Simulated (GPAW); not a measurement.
# Te2Pt (Moncheite) (P-3m1) in GPAW: further runs

The runs below take Te2Pt (Moncheite) through phonons, with PBEsol.

Everything below comes from runs of GPAW 26.7.0. Logs are shortened: lines on timing, memory, paths and dates and some standing lists are left out, and cuts for length are marked. The log counts tension as positive stress, the text compression.

**1. The structure**

It takes space group P-3m1 (No. 164, trigonal). The conventional cell has a = 4.063 Å, b = 4.063 Å, c = 5.269 Å, α = 90.00°, β = 90.00°, γ = 120.00°. Around Pt (site symmetry -3m) lie 6 Te at 2.69 Å. Te (site symmetry 3m) is surrounded by 3 Pt at 2.69 Å.

**2. Phonons, PBEsol**

run.py reads:

```python
import json
import numpy as np
from ase import Atoms
from ase.constraints import FixSymmetry
from ase.io import read, write
from ase.optimize import BFGS
from phonopy import Phonopy
from phonopy.structure.atoms import PhonopyAtoms
from gpaw import GPAW, PW, setup_paths

setup_paths.insert(0, '.')

atoms = read('Te2Pt.xyz')

calc = GPAW(mode=PW(510),
            xc='PBEsol',
            kpts={'size': (7, 7, 5), 'gamma': True},
            occupations={'name': 'fermi-dirac', 'width': 0.05},
            nbands=26,
            convergence={'density': 1e-06, 'eigenstates': 1e-09},
            maxiter=150,
            txt='gpaw.txt')
atoms.calc = calc
atoms.set_constraint(FixSymmetry(atoms))
BFGS(atoms, trajectory='relax.traj', logfile='-').run(fmax=0.005, steps=40)
atoms.set_constraint()
energy = atoms.get_potential_energy()
forces = atoms.get_forces()
stress = atoms.get_stress()
calc.write('gs.gpw')
write('result.traj', atoms)
print('Cell:', atoms.cell.cellpar().round(4))
print(atoms.get_scaled_positions().round(5))

def force_constants(scale):
    unit = PhonopyAtoms(symbols=atoms.get_chemical_symbols(), cell=atoms.cell[:] * scale**(1 / 3),
                        scaled_positions=atoms.get_scaled_positions())
    ph = Phonopy(unit, supercell_matrix=np.diag([1, 1, 1]), primitive_matrix=np.eye(3), symprec=1e-4)
    ph.generate_displacements(distance=0.03)
    forces = []
    for i, sc in enumerate(ph.supercells_with_displacements):
        a = Atoms(sc.symbols, cell=sc.cell, scaled_positions=sc.scaled_positions, pbc=True)
        c = GPAW(mode=PW(510),
                 xc='PBEsol',
                 kpts={'size': (7, 7, 5), 'gamma': True},
                 occupations={'name': 'fermi-dirac', 'width': 0.05},
                 nbands=26,
                 convergence={'density': 1e-06, 'eigenstates': 1e-09},
                 maxiter=150,
                 txt=f'disp-{scale:.3f}-{i:02d}.txt')
        a.calc = c
        f = a.get_forces()
        forces.append(f - f.mean(axis=0))
        print(f'displacement {i}: drift', f.mean(axis=0).round(5), flush=True)
    ph.forces = forces
    ph.produce_force_constants()
    ph.symmetrize_force_constants()
    return ph

qpoints = [[0.0, 0.0, 0.0]]
results = {}
for scale in [1.0]:
    ph = force_constants(scale)
    ph.run_qpoints(qpoints)
    nu = ph.qpoints.frequencies * 33.35641  # THz to cm^-1
    results[f'{scale:.3f}'] = nu.tolist()
    for qp, f in zip(qpoints, nu):
        print(scale, np.round(qp, 4), f.round(2))
json.dump(results, open('phonons.json', 'w'))
```

Te2Pt.xyz reads:

```xyz
3
Lattice="4.0627692093 0.0000000000 0.0000000000 -2.0313846047 3.5184613450 0.0000000000 0.0000000000 0.0000000000 5.2694420593" Properties=species:S:1:pos:R:3 pbc="T T T"
Pt     0.0000000000      0.0000000000      0.0000000000
Te     2.0313846048      1.1728204482      3.9520815445
Te    -0.0000000002      2.3456408968      1.3173605148
```

Potentials or basis: PAW data sets generated in the run's folder for this functional, pw.

The run is started by

```bash
gpaw-setup -f PBEsol Pt Te
OMP_NUM_THREADS=1 python run.py
```

gpaw.txt:

```text
__  _  _
 | _ |_)|_||  |
 |__||  | ||/\| - 26.7.0

Input parameters:
  mode=PW(ecut=510.0),
  convergence={'density': 1e-06, 'eigenstates': 1e-09},
  kpts=MonkhorstPack(size=(7, 7, 5), gamma=True),
  maxiter=150,
  nbands=26,
  occupations=Occupations(name='fermi-dirac', width=0.05),
  xc=XC(name='PBEsol')

Diagonalizing LCAO Hamiltonian
Converting LCAO to pw mode

             Te

         Te

       Pt

Atoms  # Å, Bohr magnetons
|   | symbol |        x |        y |        z |    initial magnetic moments |
|---|--------|----------|----------|----------|-----------------------------|
| 0 |     Pt | 0.000000 | 0.000000 | 0.000000 | ( 0.0000,  0.0000,  0.0000) |
| 1 |     Te | 2.031385 | 1.172820 | 3.952082 | ( 0.0000,  0.0000,  0.0000) |
| 2 |     Te | 0.000000 | 2.345641 | 1.317361 | ( 0.0000,  0.0000,  0.0000) |

Unit cell  # Å
| periodic |         x |        y |        z |  lengths |     angles |
|----------|-----------|----------|----------|----------|------------|
|      yes |  4.062769 | 0.000000 | 0.000000 | 4.062769 |  90.000000 |
|      yes | -2.031385 | 3.518461 | 0.000000 | 4.062769 |  90.000000 |
|      yes |  0.000000 | 0.000000 | 5.269442 | 5.269442 | 120.000000 |

Number of symmetries: 12
Symmetry operations  # r_c * U_cc + t_c -> r_c
|    | kind |            matrix            |
|----|------|------------------------------|
|  0 |  σ   |  1, 1, 0,  0,-1, 0,  0, 0, 1 |
|  1 |  S6  |  1, 1, 0, -1, 0, 0,  0, 0,-1 |
|  2 |  E   |  1, 0, 0,  0, 1, 0,  0, 0, 1 |
|  3 |  C2  |  1, 0, 0, -1,-1, 0,  0, 0,-1 |
|  4 |  C2  |  0, 1, 0,  1, 0, 0,  0, 0,-1 |
|  5 |  C3  |  0, 1, 0, -1,-1, 0,  0, 0, 1 |
|  6 |  S6  |  0,-1, 0,  1, 1, 0,  0, 0,-1 |
|  7 |  σ   |  0,-1, 0, -1, 0, 0,  0, 0, 1 |
|  8 |  σ   | -1, 0, 0,  1, 1, 0,  0, 0, 1 |
|  9 |  i   | -1, 0, 0,  0,-1, 0,  0, 0,-1 |
| 10 |  C3  | -1,-1, 0,  1, 0, 0,  0, 0, 1 |
| 11 |  C2  | -1,-1, 0,  0, 1, 0,  0, 0,-1 |

BZ-sampling:
  Number of BZ points: 245
  Number of IBZ points: 32

  Monkhorst-Pack size: [7, 7, 5]
  Monkhorst-Pack shift: [0, 0, 0]

K-points  # in reciprocal-cell coordinates
|     |                                coordinates |     weight |
|-----|--------------------------------------------|------------|
|   0 | (  0.00000000,   0.00000000,   0.00000000) | 0.00408163 |
|   1 | (  0.00000000,   0.00000000,   0.20000000) | 0.00816327 |
|   2 | (  0.00000000,   0.00000000,   0.40000000) | 0.00816327 |
|   3 | (  0.14285714,   0.00000000,  -0.40000000) | 0.02448980 |
|   4 | (  0.14285714,   0.00000000,  -0.20000000) | 0.02448980 |
|   5 | (  0.14285714,   0.00000000,   0.00000000) | 0.02448980 |
|   6 | (  0.14285714,   0.00000000,   0.20000000) | 0.02448980 |
|   7 | (  0.14285714,   0.00000000,   0.40000000) | 0.02448980 |
|   8 | (  0.28571429,  -0.14285714,   0.00000000) | 0.02448980 |
|   9 | (  0.28571429,  -0.14285714,   0.20000000) | 0.04897959 |
| ... |                                            |            |
|  31 | (  0.42857143,   0.42857143,   0.40000000) | 0.04897959 |

Plane wave coefficients: 1980
Cutoff: 510.0 eV

Spin-components: 1 (collinear spins)
Bands:           26
Projectors:      16
Spin-degeneracy: 2
Datatype:        complex128

Parallelization:
  kpt:    1
  domain: 1
  band:   1

Density:
  Valence electrons: 28.0
  Components: 1
  Grid points: [24 24 28]
  Charge: 0.0  # |e|

Potential:
  Grid points: [24 24 28]

species:
  Pt:
    name:    Platinum
    Z:       78.0
    valence: 16
    core:    62
    charge:  0.0  # [|e|]
    compensation charges:
      type: gauss
      rc: 0.41  # [Å]
      lmax: 2
    cutoffs:
      filter: 2.26  # [Å]
      core: 2.26  # [Å]
    projectors
    | kind |    occ | energy [eV] | rcut [Å] |
    |------|--------|-------------|----------|
    |   6s |  1.000 |      -5.666 |    1.307 |
    |   5p |  6.000 |     -56.073 |    1.371 |
    |   6p |  0.000 |      -0.783 |    1.371 |
    |   5d |  9.000 |      -6.179 |    1.307 |
    |    s |        |      21.545 |    1.307 |
    |    d |        |      21.032 |    1.307 |

    Using partial waves for Pt as LCAO basis

  Te:
    name:    Tellurium
    Z:       52.0
    valence: 6
    core:    46
    charge:  0.0  # [|e|]
    compensation charges:
      type: gauss
      rc: 0.36  # [Å]
      lmax: 2
    cutoffs:
      filter: 2.09  # [Å]
      core: 3.17  # [Å]
    projectors
    | kind |    occ | energy [eV] | rcut [Å] |
    |------|--------|-------------|----------|
    |   5s |  2.000 |     -15.132 |    1.180 |
    |   5p |  4.000 |      -5.970 |    1.196 |
    |    s |        |      12.080 |    1.180 |
    |    p |        |      21.241 |    1.196 |
    |    d |        |       0.000 |    1.238 |

    Using partial waves for Te as LCAO basis

Reference energy: -869659.408158  # eV

eigensolver:
  PPCG
  Converge bands: occupied
  niter=2

density mixing:
  MSR1-Mixer
  Pratt-step length: 0.05
  Maximum mixing coefficient: 0.75
  Old densities: 10
  SVD Regularization: 0.005
  Good broyden scale: 1.0
  Trust region scale: 1.0
  Backstep threshold: 4.0
  History deletion threshold: 6.0
  Fourier metric: weight=20.0, sigma=0.015

occupation numbers:
  Fermi-Dirac:
    width: 0.0500  # eV

poisson solver:
  ecut: 4080.0  # eV

xc functional:
  name: PBEsol with 2 nearest neighbor stencil

convergence criteria:
- Maximum integral of absolute [dens]ity change: 1e-06 electrons / valence electron
- Maximum integral of absolute [eigenst]ate change: 1e-09 eV^2 / valence electron
- Maximum [total energy] change in last 3 cyles: 0.0005 eV / valence electron
maximum number of iterations: 150

SCF iterations
|iter     | |      energy | eigst |  dens |
|---------|-|-------------|-------|-------|
|iter:   1| |  -16.263711 | +0.22 |       |
|iter:   2| |  -16.097794 | -1.91 | -1.15 |
|iter:   3| |  -15.761839 | -2.16 | -1.20 |
|iter:   4| |  -15.719328 | -3.13 | -1.56 |
|iter:   5| |  -15.713592 | -3.65 | -2.00 |
|iter:   6| |  -15.713329c| -4.53 | -2.59 |
|iter:   7| |  -15.713392c| -5.09 | -3.10 |
|iter:   8| |  -15.713393c| -6.30 | -3.79 |
|iter:   9| |  -15.713392c| -7.76 | -4.54 |
|iter:  10| |  -15.713391c| -8.37 | -4.90 |
|iter:  11| |  -15.713391c| -9.29c| -5.88 |
|iter:  12| |  -15.713391c|-10.02c| -6.76c|

Converged in 12 steps
Energy contributions relative to reference atoms: (reference = -869659.408158)

Energy contributions:
  Kinetic:           0.176991
  Coulomb:          -1.907022
  Zero:             -0.391453
  External:          0.000000
  Xc:              -13.585411
  Entropy:          -0.012992
  Spinorbit:         0.000000
  ----------------------------
  Free energy:     -15.719887
  Extrapolated:    -15.713391

dipole moment: (-6.981845, -12.092910, -18.111010)  # |e|*Ang

Fermi level: 8.171
Eigenvalues  # (at kpt = [0.000, 0.000, 0.000])
| band index |      eig [eV] | occ [0-2] |
|------------|---------------|-----------|
|          0 |       -45.342 |     2.000 |
|        ... |               |           |
|          5 |         1.586 |     2.000 |
|          6 |         2.391 |     2.000 |
|          7 |         2.391 |     2.000 |
|          8 |         4.393 |     2.000 |
|          9 |         4.393 |     2.000 |
|         10 |         5.587 |     2.000 |
[... 8 lines left out ...]
|         19 |        14.043 |     0.000 |
|         20 |        17.324 |     0.000 |
|        ... |               |           |
|         25 |        18.239 |     0.000 |
[... 17 lines left out ...]
Atoms  # Å, Bohr magnetons
|   | symbol |        x |        y |        z |    initial magnetic moments |
|---|--------|----------|----------|----------|-----------------------------|
| 0 |     Pt | 0.000000 | 0.000000 | 0.000000 | ( 0.0000,  0.0000,  0.0000) |
| 1 |     Te | 2.031385 | 1.172820 | 3.948871 | ( 0.0000,  0.0000,  0.0000) |
| 2 |     Te | 0.000000 | 2.345641 | 1.320571 | ( 0.0000,  0.0000,  0.0000) |

Unit cell  # Å
| periodic |         x |        y |        z |  lengths |     angles |
|----------|-----------|----------|----------|----------|------------|
|      yes |  4.062769 | 0.000000 | 0.000000 | 4.062769 |  90.000000 |
|      yes | -2.031385 | 3.518461 | 0.000000 | 4.062769 |  90.000000 |
|      yes |  0.000000 | 0.000000 | 5.269442 | 5.269442 | 120.000000 |

convergence criteria:
- Maximum integral of absolute [dens]ity change: 1e-06 electrons / valence electron
- Maximum integral of absolute [eigenst]ate change: 1e-09 eV^2 / valence electron
- Maximum [total energy] change in last 3 cyles: 0.0005 eV / valence electron
maximum number of iterations: 150

SCF iterations
|iter     | |      energy | eigst |  dens |
|---------|-|-------------|-------|-------|
|iter:   1| |  -15.714697c| -4.40 |       |
|iter:   2| |  -15.714685c| -6.78 | -3.47 |
|iter:   3| |  -15.714660c| -6.87 | -3.53 |
|iter:   4| |  -15.714668c| -6.73 | -3.78 |
|iter:   5| |  -15.714658c| -7.20 | -4.06 |
|iter:   6| |  -15.714658c| -8.07 | -4.39 |
|iter:   7| |  -15.714658c| -9.65c| -4.98 |
|iter:   8| |  -15.714658c|-10.10c| -5.33 |
|iter:   9| |  -15.714658c|-10.90c| -6.30c|

Converged in 9 steps
Energy contributions relative to reference atoms: (reference = -869659.408158)

Energy contributions:
  Kinetic:          -0.162170
  Coulomb:          -1.614269
  Zero:             -0.390453
  External:          0.000000
  Xc:              -13.541205
  Entropy:          -0.013121
  Spinorbit:         0.000000
  ----------------------------
  Free energy:     -15.721219
  Extrapolated:    -15.714658

dipole moment: (-6.981452, -12.092229, -18.109990)  # |e|*Ang

Fermi level: 8.165
Eigenvalues  # (at kpt = [0.000, 0.000, 0.000])
| band index |      eig [eV] | occ [0-2] |
|------------|---------------|-----------|
|          0 |       -45.336 |     2.000 |
|        ... |               |           |
|          5 |         1.585 |     2.000 |
|          6 |         2.405 |     2.000 |
|          7 |         2.405 |     2.000 |
|          8 |         4.400 |     2.000 |
|          9 |         4.400 |     2.000 |
|         10 |         5.582 |     2.000 |
[... 8 lines left out ...]
|         19 |        14.046 |     0.000 |
|         20 |        17.333 |     0.000 |
|        ... |               |           |
|         25 |        18.239 |     0.000 |

No gap
No difference between direct/indirect transitions
[... 155 lines left out ...]
Fermi level: 8.130
Eigenvalues  # (at kpt = [0.000, 0.000, 0.000])
| band index |      eig [eV] | occ [0-2] |
|------------|---------------|-----------|
|          0 |       -45.303 |     2.000 |
|        ... |               |           |
|          5 |         1.575 |     2.000 |
|          6 |         2.483 |     2.000 |
|          7 |         2.483 |     2.000 |
|          8 |         4.437 |     2.000 |
|          9 |         4.437 |     2.000 |
|         10 |         5.559 |     2.000 |
[... 8 lines left out ...]
|         19 |        14.065 |     0.000 |
|         20 |        17.374 |     0.000 |
|        ... |               |           |
|         25 |        18.235 |     0.000 |

No gap
No difference between direct/indirect transitions

Forces  # eV/Ang
|       x |       y |        z |
|---------|---------|----------|
| 0.00000 | 0.00000 |  0.00000 |  # Pt   0
| 0.00000 | 0.00000 | -0.00026 |  # Te   1
| 0.00000 | 0.00000 |  0.00026 |  # Te   2

Stress tensor  # eV/Ang^3
|         x |         y |         z |
|-----------|-----------|-----------|
|  0.013922 | -0.000000 |  0.000000 |
| -0.000000 |  0.013922 | -0.000000 |
|  0.000000 | -0.000000 |  0.010601 |

# Writing to gs.gpw (mode='')
```

It took 7 min on 1 thread of Intel Xeon Platinum 8488C (Sapphire Rapids), shared host; peak memory 0.75 GiB.

Results:

```yaml
Free_energy: -15.7247 eV
Pressure_after_relaxing: -2.1 GPa
Band_gap_on_the_k_mesh: none (metal or under the smearing width)
Highest_phonon_frequency_at_Γ: 164 cm⁻¹
```

Stress tensor (GPa, compression positive):
```
-2.23  0.00  0.00
 0.00 -2.23  0.00
 0.00  0.00 -1.70
```

Final structure:
```cif
data_structure
_symmetry_space_group_name_H-M 'P 1'
_symmetry_Int_Tables_number 1
_cell_length_a 4.0628
_cell_length_b 4.0628
_cell_length_c 5.2694
_cell_angle_alpha 90.000
_cell_angle_beta 90.000
_cell_angle_gamma 120.000
_cell_volume 75.33
loop_
_atom_site_label
_atom_site_type_symbol
_atom_site_fract_x
_atom_site_fract_y
_atom_site_fract_z
_atom_site_occupancy
Pt1 Pt 0.00000 0.00000 0.00000 1
Te1 Te 0.66667 0.33333 0.74592 1
Te2 Te 0.33333 0.66667 0.25408 1
```

Phonon frequencies in cm⁻¹ (negative: imaginary):
```csv
q point,frequencies
"(0.000, 0.000, 0.000)",0 0 0 99 99 146 158 164 164
```

Caveat: the cutoff is short for stress and forces, so pressures can be off by a GPa or more. Spin-orbit coupling is left out, which matters for the levels of Pt, Te.

(Part 1 of 2 ends here.)
